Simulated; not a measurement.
# TiCo3: the cost of one run

Method: DFT PBE, PAW, plane waves, scalar-relativistic.

### Step 1. The structure to begin with

It takes space group Pm-3m (No. 221, cubic). Conventional cell: a = 3.614 Å, b = 3.614 Å, c = 3.614 Å, α = 90.00°, β = 90.00°, γ = 90.00°. Around Co (site symmetry 4/mmm) lie 8 Co at 2.56 Å and 4 Ti at 2.56 Å. Around Ti (site symmetry m-3m) lie 12 Co at 2.56 Å.

Coordinates:

```
CELL_PARAMETERS angstrom
3.61400 0.00000 0.00000
0.00000 3.61400 0.00000
0.00000 0.00000 3.61400
ATOMIC_POSITIONS crystal
Co 0.00000 0.50000 0.50000
Co 0.50000 0.00000 0.50000
Co 0.50000 0.50000 0.00000
Ti 0.00000 0.00000 0.00000
```

Labels such as Ti4 number the atoms in the order of the input file.

Planned first: parallel moments, plain SCF; opposed moments +-++, plain SCF; no spin polarisation; spin on, no moments given (the program may seed its own), plain SCF; opposed moments +++-, plain SCF. What is tried next depends on their ends.

“Plain SCF” means no search for lower states. Ends within 0.2 meV/atom and 0.1 μB count as one state.

Site moments are integrals over atomic spheres and don't add up to the total.

### Step 2. Parallel moments, plain SCF

The input, input.yaml:

```yaml
crystal:
  lattice:
    - [3.614, 0.0, 0.0]
    - [0.0, 3.614, 0.0]
    - [0.0, 0.0, 3.614]
  atoms:
    - { symbol: Co, position: [0.0, 0.5, 0.5], spin: 3.0 }
    - { symbol: Co, position: [0.5, 0.0, 0.5], spin: 3.0 }
    - { symbol: Co, position: [0.5, 0.5, 0.0], spin: 3.0 }
    - { symbol: Ti, position: [0.0, 0.0, 0.0], spin: 1.0 }
magnetization:
  spin_polarized: true
hamiltonian:
  xc: pbe
  pseudopotentials: { kind: paw }
basis:
  ecutwfc: 420
kpoints:
  mp_grid: { grid: [7, 7, 7] }
scf:
  occupations: { method: fermi_dirac, width: 0.1 }
  lower_state_search: "off"
output:
  forces: true
  stress: true
```

**Question.** How long does this run take on 2 threads of an Arm CPU, shared host, and how much memory does it need?

About 4.5 s, with a peak of 0.36 GiB.
